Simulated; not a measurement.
## Defects and dopants in GaAs

Calculated with a plane-wave PAW code (scalar-relativistic, PAW set soft_2), not measured. The host crystal, relaxed (Kohn–Sham gap 0.16 eV):

```
Ga As
1.0
     0.00000    2.87299    2.87299
     2.87299    0.00000    2.87299
     2.87299    2.87299    0.00000
Ga As
1 1
Cartesian
  0.0000 0.0000 0.0000
  1.4365 1.4365 1.4365
```

Atoms are relaxed in small periodic supercells at the host's cell. Formation energies are those of the neutral defect, with atoms from and to the elements' standard states and no corrections; they are left out where an element with a U changes, an open 4f shell is known to end too high at times, atoms moved far or the cell holds a carrier in a band. Distances are those to the atoms of the nearest element, out to 1.25 times the shortest (mean and range); atoms of other elements can lie among them. They are left out where the atom moved off its site or the cell is too small to hold the shell. Moments under 0.05 μB aren't shown.

| defect | method | host atoms | formation energy (eV) | moment on the added atom (μB) | nearest element, host → defect (Å) | notes |
| --- | --- | --- | --- | --- | --- | --- |
| Zn on a Ga site | PBE | 32 | – | – | 4 As: 2.49 → 2.47 | c d |
| Se on an As site | PBE | 32 | – | – | 4 Ga: 2.49 → 2.59 | c d |
| Sr on a Ga site | PBE | 32 | – | – | 4 As: 2.49 → 2.87 | c d |
| Y on a Ga site | PBE | 32 | -0.30 | – | 4 As: 2.49 → 2.73 | – |
| Zr on a Ga site | PBE | 32 | – | – | 4 As: 2.49 → 2.61 | c d |
| Cd on a Ga site | PBE | 32 | – | – | 4 As: 2.49 → 2.60 | c d |
| In on a Ga site | PBE | 32 | 0.38 | – | 4 As: 2.49 → 2.62 | – |
| La on a Ga site | PBE | 32 | 0.21 | – | 4 As: 2.49 → 2.84 | – |
| Gd on a Ga site | PBE | 32 | -0.12 | 6.93 | 4 As: 2.49 → 2.75 | a b |

Notes: a, Gd without a U keeps its half-filled shell, but its 4f levels lie too near the Fermi level; b, open f or d shells may hold a state above the lowest; c, the neutral cell holds a carrier in a band of the host; d, the run had no spin, so the odd electron couldn't take a moment, and a state with one unpaired electron may lie lower.

Among the PBE rows the formation energy rises in the order Y on a Ga site (-0.30), Gd on a Ga site (-0.12), La on a Ga site (0.21), In on a Ga site (0.38).

Caveats: atoms kept the symmetry of the start, so a distorted state could lie lower; small cells.

Wall times, where recorded: PBE cell relaxation (7 runs, 2 atoms), 1.6 to 2.6 s each; PBE single point (7 runs, 32 atoms), 12 to 26 s each; PBE relaxation (9 runs, 32 atoms), 47 s to 3.4 min each. They ran on 8 threads of Arm Neoverse V1 or Arm Neoverse V2. Launch command: `dft run input.yaml --threads 8 --pin off --max-ram 16384MiB --backend cpu --events-out ev --progress --plain --runs-dir out`. This isn't a like-for-like benchmark. The machines were shared with other jobs. The program was a development build.
